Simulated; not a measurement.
## From CaF2 to CdF2

```
Ca F
1.0
     0.00000    2.73976    2.73976
     2.73976    0.00000    2.73976
     2.73976    2.73976    0.00000
Ca F
1 2
Cartesian
  0.0000 0.0000 0.0000
  1.3699 1.3699 1.3699
  4.1096 4.1096 4.1096
```

Computed with plane-wave PAW DFT: r2SCAN, 500 eV cutoff, 8×8×8 Γ-centred mesh, gaussian occupations of width 0.040 eV. Spin: none. Single points at fixed atoms.

Now every Ca is replaced by Cd on the same fractional sites, and the cell goes from 13.71 to 13.53 Å³ an atom (a = 3.858 Å, b = 3.858 Å, c = 3.858 Å, α = 60.00°, β = 60.00°, γ = 60.00°; 8×8×8 Γ-centred mesh, fermi-dirac occupations of width 0.053 eV).

Task: Give the results for both cells and read them.

Result: The runs give:

| quantity | CaF2 | CdF2 |
| --- | --- | --- |
| gap on the mesh (eV) | 7.90 | 3.66 |
| pressure (GPa) | -1.9 | -3.8 |
| formation energy (eV/atom) | -4.243 | -2.489 |

Mean Bader charges in e: Ca +1.70 becomes Cd +1.54; F -0.85 → -0.77. Cd is more electronegative than Ca (Pauling 1.69 against 1.00); its site ends 0.16 e more negative, though valence and size count here beside electronegativity; the F atoms balance it. The gap on the mesh goes from 7.90 to 3.66 eV. At these unrelaxed cells the formation energy of CaF2 is the lower, by 1.75 eV an atom.

Origins: CaF2, a database entry at a slightly scaled volume; CdF2, a database entry at a slightly scaled volume.

Caveats: atoms and cells are not relaxed; pressure is positive in compression; a dash marks a value that doesn't apply or isn't given.

Time and hardware: of two timed runs behind this (inputs of 3 atoms), the shorter took 13 s of wall time and the longer 32 s, on one thread (processor not recorded). The program was a development build.
